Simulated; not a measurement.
## Li3Sb under changes of volume

One of the cells (17.522 Å³/atom); the others are scaled copies at fixed shape and fractional positions:

```xyz
4
Lattice="0.0000 3.2725 3.2725 3.2725 0.0000 3.2725 3.2725 3.2725 0.0000" Properties=species:S:1:pos:R:3 pbc="T T T"
Sb    0.0000    0.0000    0.0000
Li    1.6362    1.6362    1.6362
Li    4.9087    4.9087    4.9087
Li    3.2725    3.2725    3.2725
```

The cell comes from a database or a generator and needn't be the stable form of this composition.

| Property | Result |
| --- | --- |
| Program | unnamed code |
| Functional | r2SCAN |
| Potentials or basis | all-electron LAPW, scalar-relativistic |
| Cutoff | 138 eV (chosen from the basis error) |
| Basis error allowed | 0.002 eV/atom |
| k mesh | 7 × 7 × 7 |
| Occupations | fermi-dirac, width 0.05 eV |
| Spin | no spin polarisation |

| volume (Å³/atom) | energy over the lowest point (meV/atom) | pressure (GPa) | gap on the mesh (eV) |
| --- | --- | --- | --- |
| 16.471 | ? | ? | ? |
| 16.822 | 3.14 | 1.5 | 1.22 |
| 17.172 | 0.76 | 0.7 | 1.21 |
| 17.522 | 0.00 | 0.0 | 1.20 |
| 17.873 | 0.70 | -0.6 | 1.19 |
| 18.223 | 2.73 | -1.2 | 1.18 |
| 18.574 | 6.00 | -1.7 | 1.18 |

Task: What does the run at 16.471 Å³/atom give?

Result: Energy over the lowest point 7.32 meV/atom; pressure 2.4 GPa; gap on the mesh 1.23 eV.

Worked out: A Birch-Murnaghan fit of order 3 (a polynomial in V^(-2/3)) to the other rows has its minimum at 17.53 Å³/atom with B0 = V·E''(V) = 34 GPa and B' = 3.6. It gives 7.29 meV/atom at 16.471 Å³/atom, against the run's 7.32, and -dE/dV = 2.3 GPa, against 2.4. A straight line through the other rows of the gap, of slope -0.433 eV per unit of ln V, extrapolates to 1.23 eV, against the run's 1.23.

Energies are extrapolated to zero smearing.

Caveats: spin-orbit coupling is left out, which moves the levels of the heavy elements; an odd mesh through Γ misses points on the zone boundary, where band edges often lie.

Time and hardware: 7 timed runs behind this (r2SCAN single point; inputs of 4 atoms) needed 1.6 to 2 s of wall time each (median 1.7 s), on 2 threads of Intel Xeon 6975P-C (Granite Rapids). Launch command: `dft run input.yaml --threads 2 --pin off --max-ram 6144MiB --backend cpu --events-out ev --progress --plain --runs-dir out`. The hosts were shared, so the times are rough. The program was a development build.
